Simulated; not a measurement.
**Al: a jump of Li**

Computed with an electronic-structure code, DFT PBE, scalar-relativistic, plane waves, PAW. Settings: 420 eV cutoff, 3×3×3 k-mesh, Gaussian smearing of 0.10 eV, no spin polarisation.

In a supercell of 27 host sites, interstitial Li hops to an equivalent place, moving 2.75 Å between the relaxed ends. Climbing-image nudged elastic band at fixed cell with images 0 (start) to 6 (end), the path measured over all atoms, converged to 0.05 eV/Å; the order of the saddle wasn't checked, and the small cell leaves errors of about a tenth of an eV. At the top the atom squeezes straight between two others, where symmetry can hold a band on a ridge, so a bent path, such as one by way of a neighbouring hole, may have a much lower barrier.

Start:

```
CELL_PARAMETERS angstrom
0.00000 6.06243 -6.06243
-6.06243 0.00000 -6.06243
-6.06243 6.06243 0.00000
ATOMIC_POSITIONS crystal
Al 0.66832 0.66566 0.00093
Al 0.35719 0.69169 0.97546
Al 0.66418 0.33394 0.00096
Al 0.98065 0.68473 0.98232
Al 0.35408 0.31112 0.97861
Al 0.66761 0.99915 0.00099
Al 0.99851 0.33224 0.99939
Al 0.33263 0.00058 0.00092
Al 0.99925 0.00075 0.00000
Al 0.66247 0.66772 0.33489
Al 0.33269 0.66622 0.33327
Al 0.66822 0.33420 0.33240
Al 0.97972 0.68561 0.35304
Al 0.35501 0.31015 0.35699
Al 0.66764 0.99913 0.33240
Al 0.98269 0.31683 0.35018
Al 0.33333 0.99851 0.33408
Al 0.00123 0.00046 0.33232
Al 0.66813 0.66566 0.66542
Al 0.33290 0.66646 0.66712
Al 0.66801 0.33422 0.66554
Al 0.00121 0.66556 0.66686
Al 0.33259 0.33417 0.66689
Al 0.66795 0.00000 0.66622
Al 0.99872 0.33243 0.66928
Al 0.33264 0.00038 0.66621
Al 0.00124 0.00028 0.66631
Li 0.17647 0.50066 0.16258
```

Atom 28 jumps to (-3.978, 4.007, -6.042) Å.

Problem. Give the energy along the band and the structure at its top.

Solution.
```
image path (Å) E − E(0) (eV) Li x (Å) Li y (Å) Li z (Å) force on Li (eV/Å)
    0      0.00          0.000    -4.021     2.055    -4.105                0.00
    1      0.60          0.062    -4.032     2.347    -4.378                0.29
    2      1.19          0.583    -4.022     2.679    -4.705                0.96
    3      1.79          1.032    -4.012     3.032    -5.060                0.02
    4      2.40          0.563    -4.023     3.392    -5.420                0.97
    5      3.01          0.050    -4.025     3.726    -5.756                0.25
    6      3.62          0.000    -3.978     4.007    -6.042                0.00
```

Barrier 1.03 eV. Image 3:
```
CELL_PARAMETERS angstrom
0.00000 6.06243 -6.06243
-6.06243 0.00000 -6.06243
-6.06243 6.06243 0.00000
ATOMIC_POSITIONS crystal
Al 0.65408 0.66307 0.00297
Al 0.33182 0.73541 0.93511
Al 0.66750 0.32636 0.99312
Al 0.01345 0.66306 0.00298
Al 0.34665 0.32655 0.99333
Al 0.67149 0.98945 0.00101
Al 0.99434 0.33922 0.00567
Al 0.33186 0.01064 0.99979
Al 0.99135 0.01040 0.99976
Al 0.67267 0.66088 0.32735
Al 0.32158 0.67194 0.33868
Al 0.65445 0.33635 0.32968
Al 0.00181 0.67175 0.33849
Al 0.33215 0.26933 0.40085
Al 0.67481 0.99025 0.33326
Al 0.01320 0.33635 0.32968
Al 0.33507 0.99054 0.33325
Al 0.99616 0.00924 0.33188
Al 0.67466 0.66664 0.65685
Al 0.33521 0.66665 0.65707
Al 0.67145 0.33434 0.65621
Al 0.99613 0.66516 0.67599
Al 0.33205 0.33321 0.67702
Al 0.66761 0.99962 0.66642
Al 0.99143 0.33320 0.67671
Al 0.33353 0.99929 0.66495
Al 0.99894 0.99962 0.66640
Li 0.33643 0.49817 0.16363
```

Cost: 1 run of about 9.5 core-minutes, on Intel Xeon 6975P-C (Granite Rapids) (shared hosts).